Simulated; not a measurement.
# CuCl2: the effect of functional

Crystal: CuCl2.

```
CELL_PARAMETERS angstrom
4.45955 0.00000 0.00000
0.00000 4.45955 0.00000
0.00000 0.00000 4.25936
ATOMIC_POSITIONS crystal
Cu 0.00000 0.00000 0.00000
Cl 0.00000 0.50000 0.00000
Cl 0.50000 0.00000 0.00000
```

Measurements of this composition are mostly on another form, of space group No. 12.

The cell isn't the ideal one: volume scaled by 0.96.

Alike in all runs:

| Quantity | Value |
| --- | --- |
| Program | unnamed code |
| Task | single point |
| Potentials or basis | all-electron LAPW, scalar-relativistic |
| Cutoff | 293 eV (chosen from the basis error) |
| Basis error allowed | 0.002 eV/atom |
| k mesh | 6 × 6 × 6 |
| Occupations | fermi-dirac, width 0.05 eV |
| Spin | no spin polarisation |

| functional | pressure (GPa) |
| --- | --- |
| LDA | -2.0 |
| PBEsol | ? |
| r2SCAN | 0.7 |

Question: What does the run with functional PBEsol give?

Answer: Pressure -0.2 GPa.

Caveats: an odd number of electrons without spin polarisation forces a metal; a magnetic or distorted state may lie lower; the run has no spin polarisation; this functional lacks dispersion, which binds the layers, so the pressure and a relaxed spacing across them are unreliable (some runs).

Wall time of the runs with 3 atoms in the input: PBEsol single point, 25 s; LDA single point, 28 s; r2SCAN single point, 30 s. They ran on 2 threads of Intel Xeon at 2.5 GHz (Skylake/Cascade Lake). This isn't a like-for-like benchmark. The hosts were shared, so the times are rough. The program was a development build.
